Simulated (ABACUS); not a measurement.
# MnRh (P4/mmm) in ABACUS: reference runs, part 2 of 2

ABACUS 3.10.1. Earlier steps stand in the parts before.

### 3 Single point, PBE, collinear spin, ferromagnetic start (atoms moved at random, drawn with an rms of 0.05 Å)

The input, INPUT:

```
INPUT_PARAMETERS
suffix              MnRh
calculation         scf
basis_type          pw
pseudo_dir          ./
symmetry            1
dft_functional      pbe
ecutwfc             97
pseudo_rcut         10
nspin               2
nbands              23
ks_solver           dav
smearing_method     fd
smearing_sigma      0.00367493
scf_thr             1e-08
scf_nmax            100
mixing_type         broyden
mixing_beta         0.4
cal_force           1
cal_stress          1
kpar                4
```

The input, STRU:

```
ATOMIC_SPECIES
Rh 102.9055 Rh.upf
Mn 54.9380 Mn.upf

LATTICE_CONSTANT
1.8897261246

LATTICE_VECTORS
2.7789296501 0.0000000000 0.0000000000
0.0000000000 2.7789296501 0.0000000000
0.0000000000 0.0000000000 3.5600000000

ATOMIC_POSITIONS
Direct

Rh
0.0
1
0.4970080000 0.5122920000 0.5008770000 1 1 1 mag 0.6

Mn
0.0
1
-0.0100730000 0.0036670000 0.0005880000 1 1 1 mag 4
```

The input, KPT:

```
K_POINTS
0
Gamma
10 10 8 0 0 0
```

Potentials or basis: PseudoDojo NC SR 0.4.1 PBE standard, plane waves.

On the command line:

```sh
$ OMP_NUM_THREADS=1 mpirun -np 4 abacus > log
```

running log:

```text
ABACUS v3.10.1

               Atomic-orbital Based Ab-initio Computation at UStc

 ------------------------------------------------------------------------------------

 READING GENERAL INFORMATION
                           global_out_dir = OUT.MnRh/
                           global_in_card = INPUT
                               pseudo_dir = ./
[... 8 lines left out ...]

 READING ATOM TYPE 1
                               atom label = Rh
                      L=0, number of zeta = 1
                      L=1, number of zeta = 1
                      L=2, number of zeta = 1
             number of atom for this type = 1
               magnetization of element 1 = 0.6

 READING ATOM TYPE 2
                               atom label = Mn
                      L=0, number of zeta = 1
                      L=1, number of zeta = 1
                      L=2, number of zeta = 1
             number of atom for this type = 1
               magnetization of element 2 = 4

                        TOTAL ATOM NUMBER = 2
DIRECT COORDINATES
    atom                   x                   y                   z     mag                  vx                  vy                  vz
taud_Rh1            0.4970080000        0.5122920000        0.5008770000  0.6000        0.0000000000        0.0000000000        0.0000000000
taud_Mn1            0.9899270000        0.0036670000        0.0005880000  4.0000        0.0000000000        0.0000000000        0.0000000000

                          Volume (Bohr^3) = 185.525
                             Volume (A^3) = 27.4919

 Lattice vectors: (Cartesian coordinate: in unit of a_0)
             +2.77893                  +0                  +0
                   +0            +2.77893                  +0
                   +0                  +0               +3.56
 Reciprocal vectors: (Cartesian coordinate: in unit of 2 pi/a_0)
            +0.359851                  -0                  +0
                   -0           +0.359851                  -0
                   +0                  -0           +0.280899
 The esolver type has been set to : ksdft_pw

                PAO radial cut off (Bohr) = 10

 Read in pseudopotential file is Rh.upf
[... 204 lines left out ...]

                                     npwx = 3033

 Make real space PAO into reciprocal space.
       max mesh points in Pseudopotential = 1001
     dq(describe PAO in reciprocal space) = 0.01
                                    max q = 1186

 number of pseudo atomic orbitals for Rh is 4
WARNING: norm of atomic wavefunction # 3 of atomic type Rh is 0.999998, renormalized
WARNING: norm of atomic wavefunction # 4 of atomic type Rh is 0.999701, renormalized

 number of pseudo atomic orbitals for Mn is 4
WARNING: norm of atomic wavefunction # 4 of atomic type Mn is 0.999871, renormalized

 -------------------------------------------
 SELF-CONSISTENT
 -------------------------------------------
                                 init_chg = atomic

 PW ALGORITHM --------------- ION=   1  ELEC=   1--------------------------------
          total magnetism (Bohr mag/cell) = 3.03138
       absolute magnetism (Bohr mag/cell) = 3.07192
                        nelec for spin up = 17.5157
                      nelec for spin down = 14.4843
[... 177 lines left out ...]
 Density error is 6.95307443428e-09
                          Error Threshold = 3.29980255335e-10
----------------------------------------------------------
     Energy           Rydberg                 eV
----------------------------------------------------------
 E_KohnSham     -452.4294358370      -6155.6182703081
 E_KS(sigma->0) -452.4286163154      -6155.6071201447
 E_Harris       -452.4292771736      -6155.6161115820
 E_band         -22.9367919542       -312.0710644179
 E_one_elec     -142.0574063685      -1932.7901697129
 E_Hartree      91.4516922583        1244.2641064549
 E_xc           -74.5099367769       -1013.7596977850
 E_Ewald        -327.3121459067      -4453.3102089383
 E_entropy(-TS) -0.0016390432        -0.0223003269
 E_descf        0.0000000000         0.0000000000
 E_exx          0.0000000000         0.0000000000
 E_Fermi        1.4061254147         19.1313177425
----------------------------------------------------------

 charge density convergence is achieved
 final etot is -6155.6182703 eV
 EFERMI = 19.131317743 eV

 STATE ENERGY(eV) AND OCCUPATIONS    NSPIN == 2
SPIN UP :
 1/101 kpoint (Cartesian) = 0.0000 0.0000 0.0000 (3033 pws)
       1       -61.7110     0.00125000
       2       -59.3429     0.00125000
       3       -30.5551     0.00125000
       4       -30.5148     0.00125000
       5       -30.5148     0.00125000
       6       -27.2369     0.00125000
[... 140 lines left out ...]
      22        31.4675        0.00000
      23        32.8201        0.00000

[... levels at 196 further k points ...]

------------------------------------------------------------------------------------------
 TOTAL-FORCE (eV/Angstrom)
------------------------------------------------------------------------------------------
                       Rh1        -0.0886439694        -0.1078361492        -0.0073428515
                       Mn1         0.0886439694         0.1078361492         0.0073428515
------------------------------------------------------------------------------------------

----------------------------------------------------------------
 TOTAL-STRESS (KBAR)
----------------------------------------------------------------
        48.0137938593         0.2227532919         0.0166367322
         0.2227532919        47.9600919259         0.0202638483
         0.0166367322         0.0202638483       -31.4339447680
----------------------------------------------------------------
 TOTAL-PRESSURE: 21.513314 KBAR

 --------------------------------------------
 !FINAL_ETOT_IS -6155.6182703081040017 eV
 --------------------------------------------
```

stdout:

```text
ABACUS v3.10.1

               Atomic-orbital Based Ab-initio Computation at UStc

%%%%%%%%%%%%%%%%%%%%%%%%%%%%%%%%%%%%%%%%%%%%%%%%%%%%%%%%%%%%%%%%%%%%%%%%%%%%%%%%%%%%%%%%%%%%%%%%%%%%%%%%%
 Warning: the number of valence electrons in pseudopotential > 9 for Rh: [Kr] 4d8 5s1
[... 39 lines left out ...]
 TOTAL-STRESS (KBAR)
----------------------------------------------------------------
        48.0137938593         0.2227532919         0.0166367322
         0.2227532919        47.9600919259         0.0202638483
         0.0166367322         0.0202638483       -31.4339447680
----------------------------------------------------------------
 TOTAL-PRESSURE: 21.513314 KBAR
```

What came out:

```yaml
Free_energy: -6155.6183 eV
Pressure: 2.2 GPa
Largest_force: 0.140 eV/Å
Band_gap_on_the_k_mesh: none (metal or under the smearing width)
Net_moment: 3.48 μB per cell
Absolute_moment: 3.64 μB per cell
```

Forces on the atoms (eV/Å):
```
Rh  -0.089 -0.108 -0.007
Mn   0.089  0.108  0.007
```

Levels at points of the mesh, in eV from the Fermi level:
Spin up:
| k point | band 14 | band 15 | band 16 | band 17 | band 18 | band 19 | band 20 |
| --- | --- | --- | --- | --- | --- | --- | --- |
| (0.00, 0.00, 0.00) | -2.25 | -1.67 | -0.97 | 0.21 | 0.43 | 0.44 | 4.04 |
| (0.50, 0.00, 0.00) | -2.83 | -2.06 | -1.70 | -1.53 | -0.86 | 0.66 | 2.46 |
| (0.00, 0.50, 0.00) | -2.82 | -2.06 | -1.70 | -1.54 | -0.85 | 0.66 | 2.47 |
| (0.50, 0.50, 0.00) | -0.62 | 0.10 | 0.53 | 0.54 | 0.81 | 1.85 | 1.86 |
| (0.00, 0.00, 0.50) | -1.75 | -1.72 | -1.42 | -1.39 | -1.27 | -1.10 | -0.23 |
| (0.50, 0.00, 0.50) | -2.28 | -0.80 | -0.12 | 0.18 | 0.21 | 0.36 | 0.42 |
| (0.00, 0.50, 0.50) | -2.28 | -0.81 | -0.12 | 0.19 | 0.20 | 0.36 | 0.42 |
| (0.50, 0.50, 0.50) | -3.04 | -1.66 | -0.83 | -0.75 | 0.82 | 8.08 | 8.09 |
Spin down:
```
           k point  band 10  band 11  band 12  band 13  band 14  band 15  band 16  band 17  band 18  band 19
(0.00, 0.00, 0.00)    -4.69    -4.53    -1.77    -1.77    -0.45     0.45     1.78     2.50     2.56     2.57
(0.50, 0.00, 0.00)    -3.31    -3.26    -2.76    -1.69    -0.90    -0.24     0.04     1.16     1.60     2.72
(0.00, 0.50, 0.00)    -3.30    -3.26    -2.76    -1.69    -0.90    -0.25     0.04     1.16     1.60     2.72
(0.50, 0.50, 0.00)    -4.06    -4.00    -4.00     0.97     1.74     2.25     2.26     2.71     2.71     2.79
(0.00, 0.00, 0.50)    -4.35    -4.03    -1.41    -1.40    -0.91    -0.43    -0.22     1.25     1.26     1.62
(0.50, 0.00, 0.50)    -4.44    -2.26    -1.91    -1.48     0.28     0.60     0.81     1.29     2.47     2.53
(0.00, 0.50, 0.50)    -4.44    -2.26    -1.91    -1.48     0.27     0.60     0.81     1.30     2.47     2.53
(0.50, 0.50, 0.50)    -3.71    -3.71    -1.45    -0.73    -0.71    -0.51     0.98     2.13     3.07     8.92
```
